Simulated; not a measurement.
NbN: two-dimensional strain map

The calculation used an electronic-structure code, DFT LDA, scalar-relativistic, plane waves, PAW. The runs took a 420 eV cutoff, a Γ-centred 18×18×18 mesh and Gaussian smearing (0.15 eV). No spin polarisation. Energies are free energies at this smearing, counted from the undisturbed cell; pressure is positive in compression.

The undisturbed cell (as given, not relaxed at this level; it stands at 2.1 GPa; this form isn't the usual structure):

```xyz
2
Lattice="2.9400 0.0000 0.0000 -1.4700 2.5461 0.0000 0.0000 0.0000 2.7900" Properties=species:S:1:pos:R:3 pbc="T T T"
Nb    2.9400    0.0000    1.3950
N     1.4700    0.8487    0.0000
```

The cell is strained by p along both x and y and by q along z, fractional coordinates fixed. Points are written (p, q).

Energy above the undisturbed cell in meV/atom (a dash: not computed):

```csv
p \ q,-0.050,-0.025,0.000,0.025,0.050
-0.050,332.9,211.7,136.7,101.8,102.1
0.000,122.3,–,0.0,–,24.0
0.050,215.3,–,143.2,–,204.4
```

Pressure in GPa:

| p \ q | -0.050 | -0.025 | 0.000 | 0.025 | 0.050 |
| --- | --- | --- | --- | --- | --- |
| -0.050 | 79.0 | 61.4 | 46.1 | 32.7 | 21.2 |
| 0.000 | 25.8 | – | 2.1 | – | -15.2 |
| 0.050 | -7.2 | – | -24.5 | – | -36.6 |

Timing: 11 of the runs behind this (LDA single point; inputs of 2 atoms) needed 9.4 to 11 s of wall time each (median 10 s), on one thread (processor not recorded). Launch command: `dft run input.yaml --threads 1 --pin off --max-ram 1228MiB --backend cpu --events-out ev --progress --plain --runs-dir out`. The program was a development build.
